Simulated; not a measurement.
# HfBrN: a single-point run

Wanted: a converged single-point run for HfBrN, and a check of what comes out. The structure is shown as the input types it.

Method: density functional or hybrid calculation with the settings of its input, plane waves (as first typed).

### Step 1. The starting structure

The structure is trigonal, space group R-3m (No. 166). The conventional cell has a = 3.603 Å, b = 3.603 Å, c = 29.343 Å, α = 90.00°, β = 90.00°, γ = 120.00°. Hf (site symmetry 3m) is surrounded by 4 N at 2.12 to 2.15 Å and 3 Br at 2.87 Å. Br (site symmetry 3m) has 3 Hf at 2.87 Å as nearest neighbours. N (site symmetry 3m) has 4 Hf at 2.12 to 2.15 Å as nearest neighbours.

Structure file:

```xyz
6
Lattice="1.8013 1.0400 9.7809 -1.8013 1.0400 9.7809 0.0000 -2.0800 9.7809" Properties=species:S:1:pos:R:3 pbc="T T T"
Hf    0.0000    0.0000    6.1814
Hf    0.0000    0.0000   23.1613
Br    0.0000    0.0000   11.4066
Br    0.0000    0.0000   17.9362
N     0.0000    0.0000    4.0300
N     0.0000    0.0000   25.3128
```

### Step 2. The run

input.yaml

```yaml
crystal:
  lattice:
    - [1.8013151194, 1.0399897691, 9.780928405]
    - [-1.8013151194, 1.0399897691, 9.780928405]
    - [0.0, -2.0799795381, 9.780928405]
  atoms:
    - { symbol: Hf, position: [0.2106630175, 0.2106630175, 0.2106630175] }
    - { symbol: Hf, position: [0.7893369825, 0.7893369825, 0.7893369825] }
    - { symbol: Br, position: [0.3887363086, 0.3887363086, 0.3887363086] }
    - { symbol: Br, position: [0.6112636914, 0.6112636914, 0.6112636914] }
    - { symbol: "N", position: [0.1373410343, 0.1373410343, 0.1373410343] }
    - { symbol: "N", position: [0.8626589657, 0.8626589657, 0.8626589657] }
kpoints:
  mp_grid: { grid: [6, 6, 6] }
hamiltonian:
  xc: pbe
scf:
  occupations: { method: gaussian, width: 1.5 }
  n_extra_bands: 5
output:
  forces: true
  stress: true
  eigenvalues: true
```

The run is started by

```bash
> dft run input.yaml --threads 4 --pin off --max-ram 4608MiB --backend cpu --events-out ev --progress --plain --runs-dir out
```

**Question.** How will this run end, and is anything wrong with its input?

This run ends as converged. That alone doesn't make the input a sound one.

In the input, scf.occupations.method is gaussian; scf.occupations.width is 1.5. Occupations are smeared over electronvolts, wider than many features of the bands.

To check: delete scf.occupations.width (the default then holds) and set scf.occupations.method to fixed.

Time and hardware: of two timed runs behind this (inputs of 6 atoms), the shorter took 7.3 s of wall time and the longer 9 s, on 4 threads of Intel Xeon at 2.5 GHz (Skylake/Cascade Lake). For example: PBE single point, 7.3 s. The hosts were shared, and the program was a development build.
